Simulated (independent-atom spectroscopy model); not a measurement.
Line intensities are computed for a thin foil, without absorption or detector efficiency. Only a fixed set of main lines is modelled (Kα, Kβ; from Sc Lℓ, Lη, Lα, Lβ1-4,6,15, Lγ1-3; from Gd Mα and Mβ, which are rough), and Siegbahn partners within 80 eV are merged at their weighted mean. Lines under 0.5 % are left out. Conditions: 80 keV beam, spectrum up to 10 keV.

Q: Every element of the compound shows at least one peak. Which elements are present, and in what ratio?

```tsv
energy (keV)	relative intensity
1.686	3.9
1.740	50.4
1.762	1.5
1.836	1.4
1.922	100.0
1.996	42.6
2.035	0.61
2.068	6.3
2.078	0.51
2.347	0.86
```

In this model the signal per atom, relative to the largest, is 1.00 for the peak at 1.922, 0.840 for the peak at 1.740.

A: Y₅Si₃. Assignments: 1.686 Y Lℓ, 1.740 Si Kα1,2, 1.762 Y Lη, 1.836 Si Kβ1,3, 1.922 Y Lα1,2, 1.996 Y Lβ1, 2.035 Y Lβ6, 2.068 Y Lβ3,4, 2.078 Y Lβ2,15, 2.347 Y Lγ2,3. Intensity over signal per atom gives Y 100.0/1.00 ≈ 100, Si 50.4/0.840 ≈ 60, in the ratio 5 : 3.
